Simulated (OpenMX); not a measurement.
Write an ASE script for OpenMX 3.8.5 that does the following.

* Task: single point
* Functional: PBE
* Dispersion: D3
* Potentials or basis: OpenMX 2013 PBE set, Cu6.0H-s3p2d2, Cl7.0-s2p2d1f1, grid cutoff 500 Ry
* k mesh: 7 × 7 × 3
* Occupations: fermi-dirac, width 0.05 eV
* Spin: no spin polarisation
* Mixing scheme: rmm-diisk
* SCF threshold: 1e-08 Ha
* Solver: band
* Max SCF cycles: 100

The structure of CuCl lies in POSCAR:

```
CuCl
1.0
    3.9100000000      0.0000000000      0.0000000000
   -1.9550000000      3.3861593288      0.0000000000
    0.0000000000      0.0000000000      6.4200000000
Cu Cl
2 2
Direct
    0.6666666667      0.3333333333      0.5000000000
    0.3333333333      0.6666666667      0.0000000000
    0.6666666667      0.3333333333      0.8850000000
    0.3333333333      0.6666666667      0.3850000000
```

One way to write it, as run:

run.py

```python
from ase.io import read
from ase.calculators.openmx import OpenMX
from ase.calculators.mixing import SumCalculator
from dftd3.ase import DFTD3

atoms = read('POSCAR')

def calculator():
    omx = OpenMX(
        label='CuCl',
        command='openmx',
        nohup=True,
        xc='GGA-PBE',
        kpts=(7, 7, 3),
        system_currentdirectory='./',
        data_path='./DFT_DATA13',
        level_of_fileout=0,
        definition_of_atomic_species=[['Cu', 'Cu6.0H-s3p2d2', 'Cu_PBE13H'], ['Cl', 'Cl7.0-s2p2d1f1', 'Cl_PBE13']],
        atoms_speciesandcoordinates_unit='Ang',
        atoms_speciesandcoordinates=[['1', 'Cu', '0', '0', '0', 9.5, 9.5], ['2', 'Cu', '0', '0', '0', 9.5, 9.5], ['3', 'Cl', '0', '0', '0', 3.5, 3.5], ['4', 'Cl', '0', '0', '0', 3.5, 3.5]],
        scf_spinpolarization='off',
        scf_electronictemperature=580.226,
        scf_energycutoff=500.0,
        scf_maxiter=100,
        scf_eigenvaluesolver='band',
        scf_mixing_type='rmm-diisk',
        scf_init_mixing_weight=0.05,
        scf_min_mixing_weight=0.001,
        scf_max_mixing_weight=0.3,
        scf_mixing_history=25,
        scf_mixing_startpulay=8,
        scf_criterion=1e-08,
    )
    return SumCalculator([omx, DFTD3(method='pbe', damping='d3zero')])

atoms.calc = calculator()
print('stress_eV_A3', atoms.get_stress().round(8).tolist())
print('forces_eV_A', atoms.get_forces().round(6).tolist())
print('energy_eV', round(atoms.get_potential_energy(), 6))
print('dispersion_eV', round(atoms.calc.mixer.calcs[1].get_potential_energy(atoms), 6))
```

Potentials or basis: OpenMX 2013 PBE set, Cu6.0H-s3p2d2, Cl7.0-s2p2d1f1, grid cutoff 500 Ry.

The run is started by

```console
$ python run.py > run.log
```

Results of the run:

The pressure is -2.9 GPa. The band gap on the k mesh is 0.90 eV, direct and the mulliken charges are Cu +0.36; Cl -0.36 e. The dispersion energy per atom is -0.222 eV.

Caveat: Mulliken charges move with the basis; the real-space grid is too coarse here: the forces don't sum to zero and aren't listed, and the energy moves when atoms move against the grid; the basis of atomic orbitals isn't converged, which shifts pressures, moduli and gaps.

It took 2 min on 1 thread of Arm Neoverse V1 (shared host), peak memory 1.1 GiB.
